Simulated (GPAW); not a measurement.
Runs of GPAW 26.7.0 on ZnO (zincite). The structure is hexagonal, space group P6_3mc (No. 186). Conventional cell: a = 3.249 Å, b = 3.249 Å, c = 5.206 Å, α = 90.00°, β = 90.00°, γ = 120.00°. Zn (site symmetry 3m) is surrounded by 4 O at 1.97 to 1.98 Å. O (site symmetry 3m) is surrounded by 4 Zn at 1.97 to 1.98 Å. 

```csv
task,level,potentials or basis,cell,cutoff (eV),eigensolver,band path,band points,older calculator (legacy_gpaw),optimizer,gap on the mesh (eV),pressure (GPa),largest force (eV/Å)
band structure,TPSS,"GPAW PAW data sets (gpaw-data 1.2.1), pw",as given,800,davidson,"GMKGALHA,LM,KH",60,-,-,0.70,3.9,0.08
relaxation of cell and atoms,BP86,"PAW data sets generated in the run's folder for this functional, pw",relaxed,800,-,-,-,-,LBFGS,0.76,-0.1,0.01
band structure,revPBE,"the program's PAW data sets (release 1.2.1) made for this functional, pw",as given,800,-,"GMKGALHA,LM,KH",80,-,-,0.87,(a),0.08
one-shot levels of the hybrid HSE06,PBE,"GPAW PAW data sets (gpaw-data 1.2.1), pw",as given,600,-,-,-,-,-,(b),1.3,0.08
```

Alike in all rows: no spin polarisation; k mesh 6 × 6 × 3; smearing fermi-dirac 0.05 eV; the mesh is coarse, so values aren't converged.

**Question.** Fill in the values left out.

**Answer.** (a) 9.1; (b) 0.79.

Caveats: the PAW data sets were made with another functional, which shifts forces and pressure a little (some runs); the real-space grid changes only in steps as the cell moves (some runs); the cutoff is short for stress and forces, so pressures can be off by a GPa or more (some runs); energy and the plain gap are those of the semilocal run (some runs); the hybrids' values are one shot on its orbitals and mesh (some runs).

Cost: 4 timed runs behind this (inputs of 4 atoms) took 78 s to 17 min of wall time each, on one thread of Intel Xeon 6975P-C (Granite Rapids) or Intel Xeon Platinum 8488C (Sapphire Rapids). For example: revPBE band structure, 78 s; BP86 cell relaxation, 2.1 min; TPSS band structure, 5.5 min. This isn't a like-for-like benchmark. The hosts were shared, so the times are rough.
